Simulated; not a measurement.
AlTlSe2 (started from an entry of an open crystallographic database), relaxed with r2SCAN+rVV10. The symmetry is I4/mcm (No. 140, tetragonal); conventional cell a = 8.072 Å, c = 6.350 Å, 25.86 Å³ an atom. Around Al lie 4 Se at 2.41 Å; around Tl lie 2 Tl at 3.18 Å and 8 Se at 3.43 Å; around Se lie 2 Al at 2.41 Å and 4 Tl at 3.43 Å.

```yaml
crystal:
  lattice:
    - [-4.03603, 4.03603, 3.17516]
    - [4.03603, -4.03603, 3.17516]
    - [4.03603, 4.03603, -3.17516]
  atoms:
    - { symbol: Al, position: [0.75000, 0.25000, 0.50000] }
    - { symbol: Al, position: [0.25000, 0.75000, 0.50000] }
    - { symbol: Tl, position: [0.25000, 0.25000, 0.00000] }
    - { symbol: Tl, position: [0.75000, 0.75000, 0.00000] }
    - { symbol: Se, position: [0.65933, 0.15933, 0.81866] }
    - { symbol: Se, position: [0.15933, 0.34067, 0.50000] }
    - { symbol: Se, position: [0.34067, 0.84067, 0.18134] }
    - { symbol: Se, position: [0.84067, 0.65933, 0.50000] }
```

4 runs of the program on this cell differ in the functional (and in the settings that go with it). Levels are in eV from each run's valence top; v1 is the last filled band, c1 the first empty one.

Run A, mean stress +0.9 GPa (compression positive):

| point | v2 | v1 | c1 | c2 |
| --- | --- | --- | --- | --- |
| Γ | -1.13 | -1.12 | 3.41 | 3.96 |
| X | -0.95 | -0.89 | 1.69 | 2.79 |
| M | -0.65 | -0.04 | 0.99 | 4.16 |
| Z | -0.72 | -0.02 | 1.73 | 3.37 |
| P | -0.98 | -0.98 | 3.62 | 3.62 |
| N | -0.93 | -0.93 | 3.52 | 3.52 |

Run B, mean stress +0.8 GPa (compression positive):

| point | v2 | v1 | c1 | c2 |
| --- | --- | --- | --- | --- |
| Γ | -1.16 | -1.15 | 4.08 | 4.62 |
| X | -0.98 | -0.92 | 2.30 | 3.41 |
| M | -0.68 | -0.05 | 1.59 | 4.81 |
| Z | -0.74 | -0.02 | 2.35 | 4.01 |
| P | -1.01 | -1.01 | 4.28 | 4.28 |
| N | -0.96 | -0.96 | 4.18 | 4.18 |

Run C, mean stress +2.1 GPa (compression positive):

| point | v2 | v1 | c1 | c2 |
| --- | --- | --- | --- | --- |
| Γ | -0.94 | -0.94 | 2.80 | 3.28 |
| X | -0.75 | -0.73 | 1.18 | 2.12 |
| M | -0.48 | -0.03 | 0.49 | 3.45 |
| Z | -0.54 | -0.01 | 1.18 | 2.71 |
| P | -0.84 | -0.84 | 2.89 | 2.89 |
| N | -0.83 | -0.83 | 2.81 | 2.81 |

Run D, mean stress +0.8 GPa (compression positive):

| point | v2 | v1 | c1 | c2 |
| --- | --- | --- | --- | --- |
| Γ | -0.97 | -0.97 | 3.08 | 3.68 |
| X | -0.78 | -0.75 | 1.49 | 2.61 |
| M | -0.51 | -0.03 | 0.84 | 3.91 |
| Z | -0.58 | -0.01 | 1.54 | 3.16 |
| P | -0.86 | -0.86 | 3.39 | 3.39 |
| N | -0.84 | -0.84 | 3.27 | 3.27 |

Task: Match the runs to PBE, r2SCAN, HSE06, PBE0.

Result: A is HSE06, B is PBE0, C is PBE, D is r2SCAN. In order of the gap: PBE 0.49, r2SCAN 0.84, HSE06 0.99, PBE0 1.59 eV.

The values are computed, spin-unpolarised, and not measurements.

Spin-orbit coupling is left out; in compounds of Pb, Bi, Tl or Hg it can lower a gap by up to about 1 eV, split its edges or invert the bands.

The stress of a hybrid is loosely converged in these runs.

The meshes of the hybrids are coarse, so their gaps aren't converged to the digits shown.

Timing: 6 timed runs behind this (inputs of 8 atoms) took 12 s to 2.3 min of wall time each (median 54 s), on 2 threads of AMD EPYC 7R13 (Zen 3), plus one NVIDIA H100 GPU for 2 of the runs. Among them: PBE band structure, 12 s on 2 threads; r2SCAN single point, 16 s on 2 threads; r2SCAN+rVV10 relaxation, 81 s on 2 threads; HSE06 single point, 1.9 min on one NVIDIA H100 GPU, with 2 threads; PBE0 single point, 2.3 min on one NVIDIA H100 GPU, with 2 threads. The times give a sense of scale, and aren't a controlled comparison. The hosts were shared with other jobs. The program was a development build.
